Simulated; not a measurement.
## Fitting the PBEsol energy curve of LuSb

Space group Fm-3m (No. 225). a = 6.079 Å, b = 6.079 Å, c = 6.079 Å, α = 90.00°, β = 90.00°, γ = 90.00°
```tsv
atom	site	symmetry	x	y	z
Lu	4a	m-3m	0.0000	0.0000	0.0000
Sb	4b	m-3m	0.5000	0.0000	0.0000
```

The cell is a database's computed one, not the measured one.

The cell was scaled at fixed shape and fractions and run with an electronic-structure code, all-electron LAPW, scalar-relativistic; PBEsol, k mesh 8 × 8 × 8 on the cell of 2 atoms, fermi-dirac occupations of 0.05 eV, no spin polarisation, no spin-orbit coupling. Energies are those that the program minimises, any entropy of the smearing included. For a metal such a mesh isn't converged to the digits shown.

```tsv
V (Å³/atom)	energy over the lowest row (meV/atom)
26.3914	2.85
26.9529	0.00
27.5144	2.11
28.0759	8.71
28.6374	19.37
29.1990	?
29.7605	51.33
```

Problem. Fit the third-order Birch-Murnaghan form, give V0, B0 and B′, and predict the energy left open.

Solution. With y = (V0/V)^(2/3), E = E0 + (9 V0 B0/16) [(y - 1)³ B′ + (y - 1)² (6 - 4y)]. Least squares through the rows shown give V0 = 26.9853 Å³/atom, E0 = -0.01 meV, B0 = 67.65 GPa (1 eV/Å³ = 160.218 GPa) and B′ = 3.89, with a largest miss of 0.00 meV. At V = 29.1990 the form with these constants gives 33.69 meV; the run gave 33.70 meV an atom.

Timing: the PBEsol equation of state behind this (2 atoms in its input) took 93 s (wall time) on one thread of Arm Neoverse V1. The host was shared, and the program was a development build.
